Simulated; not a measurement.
# Calculated with an electronic-structure code: KCeSiS4, relaxation

input.yaml:

```yaml
crystal:
  lattice:
    - [6.438587, 0.0, 0.0]
    - [0.0, 6.508313, 0.0]
    - [-2.581227, 0.0, 8.171178]
  atoms:
    - { symbol: K, position: [0.7217, 0.25, 0.9329] }
    - { symbol: K, position: [0.2783, 0.75, 0.0671] }
    - { symbol: S, position: [0.0005, 0.9982, 0.2732] }
    - { symbol: S, position: [0.9995, 0.4982, 0.7268] }
    - { symbol: S, position: [0.9995, 0.0018, 0.7268] }
    - { symbol: S, position: [0.0005, 0.5018, 0.2732] }
    - { symbol: Ce, position: [0.76945, 0.25, 0.44972] }
    - { symbol: Ce, position: [0.23055, 0.75, 0.55028] }
    - { symbol: Si, position: [0.212, 0.25, 0.3124] }
    - { symbol: Si, position: [0.788, 0.75, 0.6876] }
    - { symbol: S, position: [0.4082, 0.25, 0.1634] }
    - { symbol: S, position: [0.5918, 0.75, 0.8366] }
    - { symbol: S, position: [0.3908, 0.25, 0.5621] }
    - { symbol: S, position: [0.6092, 0.75, 0.4379] }
kpoints:
  mp_grid: { grid: [3, 3, 3], shift: [0, 0, 0] }
magnetization:
  spin_polarized: false
scf:
  occupations: { method: fermi_dirac }
  lower_state_search: "off"
hamiltonian:
  pseudopotentials: { kind: paw }
  xc: pbe
basis:
  ecutwfc: 420
  fft_grid_basis: typed
relax:
  max_steps: 40
  cell: { p_target: 0.0 }
output:
  forces: true
  stress: true
  eigenvalues: true
  populations: true
  elf: true
  write_potential: true
  volumetric_format: npy
  dos:
    e_range: [-12, 8]
    de: 0.05
    projected: { site_lists: { Ce: [Ce], K: [K], S: [S], Si: [Si] } }
  bader: false
checkpoint:
  read: saved_state
```

The command:

```bash
dft run input.yaml --threads 2 --pin off --max-ram 3584MiB --backend cpu --events-out ev --progress --plain --runs-dir out
```

Origin of the cell: a database entry, scaled a little.

The smearing width isn't typed, so it takes its default of 0.1 eV.

The saved state is a converged single point of the same cell.

Steps («new basis» is an SCF on plane waves selected anew at the same cell):

| step | ΔF (meV/atom) | max force component (eV/Å) | P (GPa) | volume (Å³) | SCF iterations | step was |
| --- | --- | --- | --- | --- | --- | --- |
| 1 | 0.0 | 0.798 | 3.88 | 342.41 | 9 | accepted |
| 2 | -9.9 | 0.348 | -0.80 | 370.24 | 11 | accepted |
| 3 | -18.6 | 0.144 | -0.27 | 367.33 | 11 | accepted |
| 4 | -20.0 | 0.060 | 0.09 | 366.40 | 9 | accepted |
| 5 | -20.1 | 0.018 | 0.08 | 367.02 | 8 | accepted |
| 6 | -20.2 | 0.013 | 0.02 | 368.91 | 10 | accepted |
| 7 | -20.2 | 0.014 | 0.01 | 368.90 | 10 | accepted |
| 8 | -20.2 | 0.006 | 0.00 | 369.07 | 9 | accepted |
| 9 | -20.3 | 0.006 | 0.01 | 369.07 | 9 | new basis |

The starting structure.

Space group P2_1/m (No. 11); the run's cell has a = 6.439 Å, b = 6.508 Å, c = 8.569 Å, α = 90.00°, β = 107.53°, γ = 90.00°. Shortest distances: S–Si 2.05 Å, Ce–S 2.83 Å, K–S 3.22 Å, S–S 3.23 Å, Ce–Si 3.39 Å.

The relaxed structure.

Space group P2_1/m (No. 11); the run's cell has a = 6.591 Å, b = 6.635 Å, c = 8.816 Å, α = 90.00°, β = 106.81°, γ = 90.00°. Shortest distances: S–Si 2.11 Å, Ce–S 2.86 Å, S–S 3.31 Å, K–S 3.31 Å, Ce–Si 3.47 Å.

```yaml
crystal:
  lattice:
    - [6.59121, 0.00000, 0.03667]
    - [0.00000, 6.63494, 0.00000]
    - [-2.59587, 0.00000, 8.42475]
  atoms:
    - { symbol: K, position: [0.72824, 0.25000, 0.93440] }
    - { symbol: K, position: [0.27176, 0.75000, 0.06560] }
    - { symbol: S, position: [0.00594, 0.99914, 0.28087] }
    - { symbol: S, position: [0.99406, 0.49914, 0.71913] }
    - { symbol: S, position: [0.99406, 0.00086, 0.71913] }
    - { symbol: S, position: [0.00594, 0.50086, 0.28087] }
    - { symbol: Ce, position: [0.76840, 0.25000, 0.44839] }
    - { symbol: Ce, position: [0.23160, 0.75000, 0.55161] }
    - { symbol: Si, position: [0.21845, 0.25000, 0.32009] }
    - { symbol: Si, position: [0.78155, 0.75000, 0.67991] }
    - { symbol: S, position: [0.41485, 0.25000, 0.16819] }
    - { symbol: S, position: [0.58515, 0.75000, 0.83181] }
    - { symbol: S, position: [0.40045, 0.25000, 0.56424] }
    - { symbol: S, position: [0.59955, 0.75000, 0.43576] }
```

| Item | Value |
| --- | --- |
| Free energy lowered by | 20.3 meV/atom |
| Volume change | 7.79 % |
| Final pressure | 0.01 GPa |
| Relaxation steps listed | 9 |

Caveats: f shells without a U or exact exchange are poorly placed; no spin polarisation, so a magnetic state may lie lower; no spin-orbit coupling, though heavy elements are present; the k mesh is coarse if the cell is a metal; the relaxation held the start's symmetry, so the end may be a saddle point.

Time: 120 s on 2 threads of Arm Neoverse V2 (shared host), peak memory 0.81 GiB, from a saved density.
